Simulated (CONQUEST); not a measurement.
Wanted: the native input for a CONQUEST 1.3 run.

```yaml
Task: single point
Functional: PBE
Potentials_or_basis: PseudoDojo NC PBE, DZ, grid cutoff 120 Ha
k_mesh: 9 × 9 × 6
Occupations: fermi-dirac, width 0.05 eV
Spin: no spin polarisation
Solver: diagonalisation
SCF_tolerance: 1e-06
```

Crystal: SiC (Moissanite 3C).

```xyz
4
Lattice="3.0816 0.0000 0.0000 0.0000 3.0816 0.0000 0.0000 0.0000 4.3580" Properties=species:S:1:pos:R:3 pbc="T T T"
Si    0.0000    0.0000    0.0000
Si    1.5408    1.5408    2.1790
C     0.0000    1.5408    1.0895
C     1.5408    0.0000    3.2685
```

The input as run:

Conquest_input

```
IO.Title SiC
IO.Coordinates coords.dat
IO.FractionalAtomicCoords T
IO.Iprint 2
IO.Iprint_init 1
General.NumberOfSpecies 2
General.PseudopotentialType hamann
AtomMove.TypeOfRun static
AtomMove.FullStress T
Grid.GridCutoff 120
DM.SolutionMethod diagon
Diag.MPMesh T
Diag.GammaCentred T
Diag.MPMeshX 9
Diag.MPMeshY 9
Diag.MPMeshZ 6
Diag.kT 0.00183747
minE.SCTolerance 1e-6
SC.MaxIters 100
IO.AtomChargeOutput T
%block ChemicalSpeciesLabel
1 28.090 Si
2 12.010 C
%endblock
```

coords.dat

```
    5.8233258888     0.0000000000     0.0000000000
    0.0000000000     5.8233258888     0.0000000000
    0.0000000000     0.0000000000     8.2354264511
4
  0.0000000000   0.0000000000   0.0000000000 1 T T T
  0.5000000000   0.5000000000   0.5000000000 1 T T T
  0.0000000000   0.5000000000   0.2500000000 2 T T T
  0.5000000000   0.0000000000   0.7500000000 2 T T T
```

Potentials or basis: PseudoDojo NC PBE, DZ, grid cutoff 120 Ha.

The run is started by

```console
$ Conquest
```

Results of the run:

* Pressure: 20.2 GPa
* Band gap on the k mesh: 1.65 eV
* Mulliken charges: Si +1.66; C -1.66 e

Caveat: the atomic basis is small; Mulliken charges move with the basis; so large a pressure means that the cell lies far from this level's equilibrium, or that cutoff or potentials fall short; an odd mesh through Γ misses points on the zone boundary, where band edges often lie; the basis of atomic orbitals isn't converged, which shifts pressures, moduli and gaps; the run breaks the cell's symmetry a little.

It took 20 s on 1 thread of AMD EPYC 9R45 96-Core Processor (Zen 5), on a shared host, peak memory 0.35 GiB.
